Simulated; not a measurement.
CuPd: strain energy, fitted

CuPd, Pm-3m, a = 3.015 Å. The structure is a COD entry; whether it is the stable form wasn't checked. The program: PBE, PAW, 420 eV, Γ-centred 14×14×14 mesh on 2 atoms, Gaussian smearing 0.10 eV; no spin polarisation. Series: uniaxial strain along c, with a, b and atoms relaxed; x is the strain in per cent. y is the free energy over the unstrained cell, V0 = 13.701 Å³/atom.

```tsv
x (%)	y (meV/atom)
-3.0	2.02
-2.0	0.87
-1.0	0.21
0.0	0.00
1.0	0.20
2.0	?
3.0	1.52
```

Question: Fit y = c2 x² + c3 x³ to the other rows, turn c2 into a modulus, and predict the missing energy.

Answer: Least squares on the rows shown. y = 0.1970 x² − 0.009296 x³. In eV per unit strain² c2 is 1.970; this is Young's modulus along the axis (E = ½ Y V0 ε²): 2 × 1.970 × 160.2 / (13.701) = 46 GPa. Energies this small carry numerical noise of a few hundredths of a meV. At x = 2.0 the fit asked for gives 0.71 meV/atom. The run gave 0.73 meV/atom, so the fit is 0.02 meV/atom too low, a small miss on the scale of the series.

Wall times with 2 atoms in the input, where recorded: PBE single point, 4.1 s; PBE cell relaxation (6 runs), 27 to 29 s each. They ran on one thread (processor not recorded). Each time covers all that its run computed. The program was a development build.
